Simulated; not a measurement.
# GaN with Fe replacing Ga: do the settings matter for the field gradients?

This input was run with an electronic-structure code:

```yaml
crystal:
  lattice:
    - [6.36, 0.0, 0.0]
    - [-3.18, 5.507921568, 0.0]
    - [0.0, 0.0, 10.332]
  atoms:
    - { symbol: Fe, position: [0.1671891564, 0.3337127201, 0.0002367105], spin: 5.0 }
    - { symbol: Ga, position: [0.1672087154, 0.3337274675, 0.4992741673] }
    - { symbol: Ga, position: [0.1668099687, 0.8335237655, -0.0002230413] }
    - { symbol: Ga, position: [0.1671118696, 0.8336858192, 0.499737114] }
    - { symbol: Ga, position: [0.6673779768, 0.3341048037, -0.000218304] }
    - { symbol: Ga, position: [0.6672578697, 0.3338061306, 0.4997145853] }
    - { symbol: Ga, position: [0.6673747233, 0.8335155589, -0.0002199002] }
    - { symbol: Ga, position: [0.6672651396, 0.8337054439, 0.4997211458] }
    - { symbol: Ga, position: [0.3341038425, 0.1667987186, 0.2496931014] }
    - { symbol: Ga, position: [0.3338532453, 0.167108955, 0.7496554409] }
    - { symbol: Ga, position: [0.3341077642, 0.6675537869, 0.2497004446] }
    - { symbol: Ga, position: [0.3338530284, 0.6670038852, 0.7496495861] }
    - { symbol: Ga, position: [0.8333825675, 0.1668125253, 0.2496731802] }
    - { symbol: Ga, position: [0.8339579477, 0.1671096297, 0.7496640971] }
    - { symbol: Ga, position: [0.833862807, 0.6670553526, 0.2496758842] }
    - { symbol: Ga, position: [0.833877806, 0.6670670272, 0.7496889688] }
    - { symbol: "N", position: [0.1672186083, 0.333736077, 0.1890521209] }
    - { symbol: "N", position: [0.1672182605, 0.3337374001, 0.6878200393] }
    - { symbol: "N", position: [0.1672101631, 0.8337257517, 0.1882150438] }
    - { symbol: "N", position: [0.1670009304, 0.8336330535, 0.6882277525] }
    - { symbol: "N", position: [0.6671819187, 0.3337015521, 0.1882186784] }
    - { symbol: "N", position: [0.6673243652, 0.333937497, 0.6882117775] }
    - { symbol: "N", position: [0.6671809937, 0.8337245855, 0.1882176673] }
    - { symbol: "N", position: [0.6673306773, 0.8336473146, 0.6882152283] }
    - { symbol: "N", position: [0.334020758, 0.1669084257, 0.4383146141] }
    - { symbol: "N", position: [0.3345206819, 0.1663911168, 0.9379499699] }
    - { symbol: "N", position: [0.3340231769, 0.6673663753, 0.438322246] }
    - { symbol: "N", position: [0.3345140975, 0.6683603079, 0.9379456318] }
    - { symbol: "N", position: [0.8335946348, 0.1669226548, 0.4382935656] }
    - { symbol: "N", position: [0.8325190305, 0.1663823579, 0.9379595372] }
    - { symbol: "N", position: [0.833873289, 0.6670620463, 0.4381820735] }
    - { symbol: "N", position: [0.8338566956, 0.6670505104, 0.938136451] }
magnetization:
  spin_polarized: true
kpoints:
  mp_grid: { grid: [4, 4, 2] }
scf:
  occupations: { method: fermi_dirac, width: 0.01 }
  max_iter: 50
hamiltonian:
  xc: pbe
  pseudopotentials: { kind: paw }
output:
  forces: true
  stress: true
  populations: true
  efg:
    quadrupole_moments_barn: { Fe: 0.16, Ga: 0.107, "N": 0.02044 }
    contact_densities: true
total_charge: 6
```

The quadrupole moment typed for Fe is that of the 14.4 keV Mössbauer state of ⁵⁷Fe; the ground state has I = 1/2 and no quadrupole moment.

It converged. Of its output the block on the nuclei alone is shown, without the SCF iterations, energies, forces and stress (one atom of each set, the first 14 sets):

```
--- PAW observables at the nuclei: V_zz in 10²¹ V/m², potentials from the cell's mean, atoms counted from 1 ---
  atom   1  Fe V_zz =    +0.356587   η = 0.0052   by run symmetry: allowed   C_q = +1.3796 MHz
            electrostatic potential = -3203.396279 V   contact ρ = 100580.841676 e/Å³   contact ρ_s (e/Å³): all electrons -1.603987, valence +4.603701
  atom   2  Ga V_zz =    -0.174389   η = 0.0054   by run symmetry: allowed   C_q = -0.4512 MHz
            electrostatic potential = -4134.894063 V   contact ρ = 187396.743021 e/Å³   contact ρ_s (e/Å³): all electrons -0.440958, valence -0.434352
  atom   3  Ga V_zz =    -2.557558   η = 0.7500   by run symmetry: allowed   C_q = -6.6170 MHz
            electrostatic potential = -4134.504969 V   contact ρ = 187396.834030 e/Å³   contact ρ_s (e/Å³): all electrons +0.425713, valence +0.422494
  atom   4  Ga V_zz =    -0.162488   η = 0.9594   by run symmetry: allowed   C_q = -0.4204 MHz
            electrostatic potential = -4134.809976 V   contact ρ = 187396.990837 e/Å³   contact ρ_s (e/Å³): all electrons -0.204867, valence -0.201877
  atom   6  Ga V_zz =    -0.167195   η = 0.9121   by run symmetry: allowed   C_q = -0.4326 MHz
            electrostatic potential = -4134.809971 V   contact ρ = 187396.990230 e/Å³   contact ρ_s (e/Å³): all electrons -0.204856, valence -0.201867
  atom   8  Ga V_zz =    -0.165434   η = 0.9328   by run symmetry: allowed   C_q = -0.4280 MHz
            electrostatic potential = -4134.809956 V   contact ρ = 187396.990513 e/Å³   contact ρ_s (e/Å³): all electrons -0.204880, valence -0.201891
  atom   9  Ga V_zz =    +2.349047   η = 0.0574   by run symmetry: allowed   C_q = +6.0776 MHz
            electrostatic potential = -4134.675116 V   contact ρ = 187396.996566 e/Å³   contact ρ_s (e/Å³): all electrons -0.081640, valence -0.079343
  atom  10  Ga V_zz =    +2.088168   η = 0.0605   by run symmetry: allowed   C_q = +5.4026 MHz
            electrostatic potential = -4134.641168 V   contact ρ = 187397.310490 e/Å³   contact ρ_s (e/Å³): all electrons +0.042031, valence +0.042518
  atom  15  Ga V_zz =    -0.240097   η = 0.0058   by run symmetry: allowed   C_q = -0.6212 MHz
            electrostatic potential = -4134.826050 V   contact ρ = 187397.002335 e/Å³   contact ρ_s (e/Å³): all electrons -0.552193, valence -0.544717
  atom  16  Ga V_zz =    -0.175596   η = 0.0117   by run symmetry: allowed   C_q = -0.4543 MHz
            electrostatic potential = -4134.859706 V   contact ρ = 187396.975193 e/Å³   contact ρ_s (e/Å³): all electrons -0.279815, valence -0.276090
  atom  17  N  V_zz =    +3.238271   η = 0.0001   by run symmetry: allowed   C_q = +1.6005 MHz
            electrostatic potential = -516.608774 V   contact ρ = 1416.145104 e/Å³   contact ρ_s (e/Å³): all electrons +0.166795, valence +0.158856
  atom  18  N  V_zz =    -1.303141   η = 0.0004   by run symmetry: allowed   C_q = -0.6441 MHz
            electrostatic potential = -517.537196 V   contact ρ = 1414.991326 e/Å³   contact ρ_s (e/Å³): all electrons +0.039042, valence +0.135298
  atom  19  N  V_zz =    +0.861376   η = 0.3692   by run symmetry: allowed   C_q = +0.4257 MHz
            electrostatic potential = -517.512927 V   contact ρ = 1414.928608 e/Å³   contact ρ_s (e/Å³): all electrons +0.074728, valence +0.184424
  atom  20  N  V_zz =    -0.529537   η = 0.1176   by run symmetry: allowed   C_q = -0.2617 MHz
            electrostatic potential = -517.457888 V   contact ρ = 1415.115616 e/Å³   contact ρ_s (e/Å³): all electrons +0.029025, valence +0.063883
```

(1) Can these gradients be trusted, and how do they compare with a run on standard settings?

Results:

(1) No. Against the standard input the change is `total_charge`: not typed → 6; `scf.max_iter`: not typed → 50. A site carries the number of its first atom; V_zz in 10²¹ V/m².

```json
{"site": "Fe", "atom": "1", "V_zz standard": "0.25", "η standard": "0.00", "V_zz here": "0.36", "η here": "0.01"}
{"site": "Ga2", "atom": "2", "V_zz standard": "0.40", "η standard": "0.00", "V_zz here": "-0.17", "η here": "0.01"}
{"site": "Ga3", "atom": "3", "V_zz standard": "-0.68", "η standard": "0.57", "V_zz here": "-2.56", "η here": "0.75"}
{"site": "Ga4", "atom": "4", "V_zz standard": "0.42", "η standard": "0.05", "V_zz here": "-0.16", "η here": "0.96"}
{"site": "Ga6", "atom": "6", "V_zz standard": "0.42", "η standard": "0.04", "V_zz here": "-0.17", "η here": "0.91"}
{"site": "Ga8", "atom": "8", "V_zz standard": "0.42", "η standard": "0.04", "V_zz here": "-0.17", "η here": "0.93"}
{"site": "Ga9", "atom": "9", "V_zz standard": "0.65", "η standard": "0.37", "V_zz here": "2.35", "η here": "0.06"}
{"site": "Ga10", "atom": "10", "V_zz standard": "0.83", "η standard": "0.33", "V_zz here": "2.09", "η here": "0.06"}
{"site": "Ga15", "atom": "15", "V_zz standard": "0.40", "η standard": "0.00", "V_zz here": "-0.24", "η here": "0.01"}
{"site": "Ga16", "atom": "16", "V_zz standard": "0.40", "η standard": "0.00", "V_zz here": "-0.18", "η here": "0.01"}
{"site": "N17", "atom": "17", "V_zz standard": "-1.54", "η standard": "0.00", "V_zz here": "3.24", "η here": "0.00"}
{"site": "N18", "atom": "18", "V_zz standard": "-0.046", "η standard": "0.01", "V_zz here": "-1.30", "η here": "0.00"}
{"site": "N19", "atom": "19", "V_zz standard": "-0.027", "η standard": "0.37", "V_zz here": "0.86", "η here": "0.37"}
{"site": "N20", "atom": "20", "V_zz standard": "0.071", "η standard": "0.90", "V_zz here": "-0.53", "η here": "0.12"}
{"site": "N25", "atom": "25", "V_zz standard": "0.062", "η standard": "0.43", "V_zz here": "-0.66", "η here": "0.31"}
{"site": "N26", "atom": "26", "V_zz standard": "-1.53", "η standard": "0.00", "V_zz here": "3.48", "η here": "0.14"}
{"site": "N31", "atom": "31", "V_zz standard": "0.056", "η standard": "0.02", "V_zz here": "-1.08", "η here": "0.00"}
```

The largest change of V_zz along a kept axis is on N26, from -1.53 to 3.48. Small gradients that grow severalfold: N31 (0.056 to -1.08), N18 (-0.046 to -1.30). Where |V_zz| stays above 0.1 and the axes keep their order, η moves most on Ga9, from 0.37 to 0.06. V_zz changes sign on N17 (same axis), N26 (same axis), Ga16 (same axis), Ga15 (same axis), Ga2 (same axis), N20 (axis turned by 29°), N25 (axis turned by 37°), N31 (same axis) and 1 more site. On Ga3, Ga6, Ga8, Ga4 the largest principal value lies along another axis in the second run, so the two V_zz can't be compared directly. The table leaves out 1 of the 18 sites, with |V_zz| up to 0.37; their tensors move by 0.39 at most along any direction. The statements above cover all sites. The changed cell holds a charge of +6 on a uniform background, so it isn't the same centre. At these positions, which the reference run relaxed to, the changed run has forces up to 2.5 eV/Å, so its atoms aren't at their own equilibrium. The gap no longer holds the Fermi energy in the changed run, so its gradients also hang on the k-mesh and the smearing. The absolute magnetisation of the cell goes from 5.0 to 4.2 μB. New warnings: near symmetry operation missed by atoms. The changed input holds a charge that the system can't hold, so its numbers aren't properties of the crystal.

On the reference run: The defect repeats with the cell of 32 atoms, so it feels its images: sites between two images don't show the values beside a lone defect, and zeros or small values of η there can come from the images' arrangement. Ga and N carry a gradient in the pure host already, so the values there aren't the defect's effect alone. The centre was started off its lattice site, so that it could distort. With these PAW files V_zz is typically within 2 to 3 % of all-electron values, but misses above 10 % occur on Fe. With a gap of 0.7 eV on this mesh, small gradients can still move by 0.1 × 10²¹ V/m² or more as the k-mesh gets denser. The cell keeps the host's lattice, where the PBE pressure is 8 GPa.

Cost: of two timed runs behind this (inputs of 32 atoms), the shorter needed 3.8 min of wall time and the longer 4.6 min, on 4 threads of Arm Neoverse V2 or Intel Xeon Platinum 8259CL (Skylake/Cascade Lake). Launch command: `dft run input.yaml --threads 4 --pin off --max-ram 10240MiB --backend cpu --events-out ev --progress --plain --runs-dir out`. The machines were shared, so the times are rough. The program was a development build.
